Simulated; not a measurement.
LaSb:

```
La Sb
1.0
     0.00000    3.24500    3.24500
     3.24500    0.00000    3.24500
     3.24500    3.24500    0.00000
La Sb
1 1
Direct
  0.00000 0.00000 0.00000
  0.50000 0.50000 0.50000
```

```yaml
Program: an electronic-structure code
Task: relaxation of cell and atoms
Functional: BLYP
Potentials_or_basis: all-electron LAPW, scalar-relativistic
Basis_error_allowed: 0.001 eV/atom
k_mesh: 7 × 7 × 7
Occupations: fermi-dirac, width 0.05 eV
Spin: no spin polarisation
```

At the start: volume 34.17 Å³/atom.

How do energy, volume and symmetry change on relaxing?

Over 5 steps the energy falls by 41.5 meV/atom and the volume is 37.18 Å³/atom (+8.8 %); space group Fm-3m (No. 225, to 0.05 Å).

The path:
```csv
step,energy change (eV),largest force (eV/Å),volume (Å³)
1,0.0000,0.0000,68.34
2,-0.0534,0.0000,78.50
3,-0.0825,0.0000,74.94
4,-0.0831,0.0000,74.36
5,-0.0831,0.0000,74.36
```

Final structure:
```xyz
2
Lattice="0.0000 3.3376 3.3376 3.3376 0.0000 3.3376 3.3376 3.3376 0.0000" Properties=species:S:1:pos:R:3 pbc="T T T"
La    0.0000    0.0000    0.0000
Sb    3.3376    3.3376    3.3376
```

Run time: the BLYP cell relaxation behind this (2 atoms in its input) took 14 s of wall time on 2 threads of Arm Neoverse V1, with a peak memory of 0.3 GiB. The host was shared, so the time is rough. The program was a development build.
